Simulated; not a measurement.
Runs of the program on Se. The structure is cubic, space group Pm-3m (No. 221). The conventional cell has a = 2.811 Å, b = 2.811 Å, c = 2.811 Å, α = 90.00°, β = 90.00°, γ = 90.00°. Se (site symmetry m-3m) has 6 Se at 2.81 Å as nearest neighbours. This isn't the form of Se at room conditions, which is trigonal, of chains.

```tsv
task	level	cell	cutoff (eV)	smearing	gap on the mesh (eV)	pressure (GPa)
band structure	PBEsol	cell strained at random at fixed volume	204	gaussian 0.1 eV	-	(b)
relaxation of the atoms	BLYP+D4	atoms relaxed from: cell strained at random at fixed volume	-	gaussian 0.05 eV	-	1.7
single point	BLYP+D3(BJ)	cell strained at random at fixed volume	206	tetrahedron	none	(a)
single point	BLYP+D3(BJ)	as given	202	tetrahedron	none	0.5
single point	r2SCAN+D3(BJ)	cell strained at random at fixed volume	204	fermi-dirac 0.1 eV	none	-0.6
band structure	PBEsol	cell strained at random at fixed volume	206	gaussian 0.1 eV	-	-1.6
single point	r2SCAN+D3(BJ)	cell strained at random at fixed volume	206	fermi-dirac 0.1 eV	none	-0.5
```

Alike in all rows: potentials or basis all-electron LAPW, scalar-relativistic; no spin polarisation; k mesh 9 × 9 × 9; basis error allowed 0.001 eV/atom.

Task: Estimate the missing entries.

Result: (a) 0.6; (b) -1.7.

Caveats: pairwise dispersion overbinds metals, which lowers pressure and volume (some runs).

A k mesh can miss the band edges, and the runs leave out spin-orbit coupling on Se.

A gap of «none» marks a metal or a gap under the smearing width.

Not every run made on this cell is shown here.

Wall-clock times: BLYP+D3(BJ) single point (2 runs), 2.4 to 37 s each; BLYP+D4 relaxation, 23 s; PBEsol band structure (2 runs), 18 to 41 s each; r2SCAN+D3(BJ) single point (2 runs), 19 to 49 s each. They ran on one thread of various Arm Neoverse and Intel Xeon processors. The times give a sense of scale, and aren't a controlled comparison. The hosts were shared with other jobs. The program was a development build.
